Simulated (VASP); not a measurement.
A run of VASP 6.6.1:

The input INCAR:

```
SYSTEM = NaFeAs
  PREC = Accurate
  ENCUT = 520
  EDIFF = 1E-6
  ISMEAR = -1
  SIGMA = 0.05
  LREAL = .False.
  LASPH = .True.
  NELM = 120
  ALGO = Fast
  ISIF = 2
  LWAVE = .False.
  LCHARG = .False.
  ISPIN = 2
  MAGMOM = 0 0 4.5 4.5 0 0
  LORBIT = 11
  LMAXMIX = 4
  GGA = PE
  NBANDS = 33
```

File KPOINTS:

```
Automatic mesh
0
Gamma
  7 7 4
  0 0 0
```

Contents of POSCAR:

```
NaFeAs
1.0
    3.8767677200      0.0000000000      0.0000000000
    0.0000000000      3.8767677200      0.0000000000
    0.0000000000      0.0000000000      7.3221662300
As Fe Na
2 2 2
Direct
    0.0000000000      0.5000000000      0.7862808300
    0.5000000000      0.0000000000      0.2137191700
    0.5000000000      0.5000000000      0.0000000000
    0.0000000000      0.0000000000      0.0000000000
    0.5000000000      0.0000000000      0.6428157000
    0.0000000000      0.5000000000      0.3571843000
```

Potentials or basis: VASP PAW PBE potentials, release 64 (As, Fe, Na_pv).

Run with:

```console
$ cat potpaw_PBE.64/As/POTCAR potpaw_PBE.64/Fe/POTCAR potpaw_PBE.64/Na_pv/POTCAR > POTCAR
$ mpirun -np 1 vasp_std > vasp.out
```

Hardware: 1 thread of Intel(R) Xeon(R) Platinum 8488C (Sapphire Rapids) (shared host).

Problem. How long does it take, and how much memory?

Solution. Wall time 3 min on 1 thread of Intel(R) Xeon(R) Platinum 8488C (Sapphire Rapids), on a shared host, peak memory 0.35 GiB. Counts: scf iterations 16, k points 30.
